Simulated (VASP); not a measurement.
YSi2:

```
Y Si
1.0
     3.85000    0.00000    0.00000
    -1.92500    3.33420    0.00000
     0.00000    0.00000    4.14000
Y Si
1 2
Direct
  0.00000 0.00000 0.00000
  0.66667 0.33333 0.50000
  0.33333 0.66667 0.50000
```

| Item | Value |
| --- | --- |
| Program | VASP 6.6.1 |
| Task | single point |
| Functional | PBE |
| Potentials or basis | VASP PAW PBE potentials, release 64 (Y_sv, Si) |
| Cutoff | 520 eV |
| k mesh | 8 × 8 × 7 |
| Occupations | fermi-dirac, width 0.05 eV |
| Spin | no spin polarisation |

On this cell: pressure 10.5 GPa; largest force under 0.003 eV/Å; band gap on the k mesh none (metal or under the smearing width).

The same run follows on a disturbed copy (atoms moved at random, drawn with an rms of 0.05 Å):

```
Y Si
1.0
     3.85000    0.00000    0.00000
    -1.92500    3.33420    0.00000
     0.00000    0.00000    4.14000
Y Si
1 2
Direct
  0.99892 0.00083 0.00705
  0.66797 0.32804 0.49821
  0.33790 0.65846 0.49908
```

Task: What changes?

Result: The energy (extrapolated to zero smearing) moves by +4.4 meV/atom; pressure 10.6 GPa; largest force 0.471 eV/Å; band gap on the k mesh none (metal or under the smearing width).

Forces on the atoms (eV/Å):
```
Y    0.132 -0.113 -0.346
Si   0.243 -0.111  0.171
Si  -0.376  0.223  0.175
```

Stress tensor (GPa, compression positive):
```
16.20 -0.89 -0.08
-0.89 15.27  0.07
-0.08  0.07  0.48
```

Timing: of two timed runs behind this (PBE single point; inputs of 3 atoms), the shorter took 63 s of wall time and the longer 3.9 min, on one MPI rank of Intel Xeon Platinum 8375C (Ice Lake). Launch command: `mpirun -np 1 vasp_std > vasp.out`. The hosts were shared with other jobs, which can slow a run.
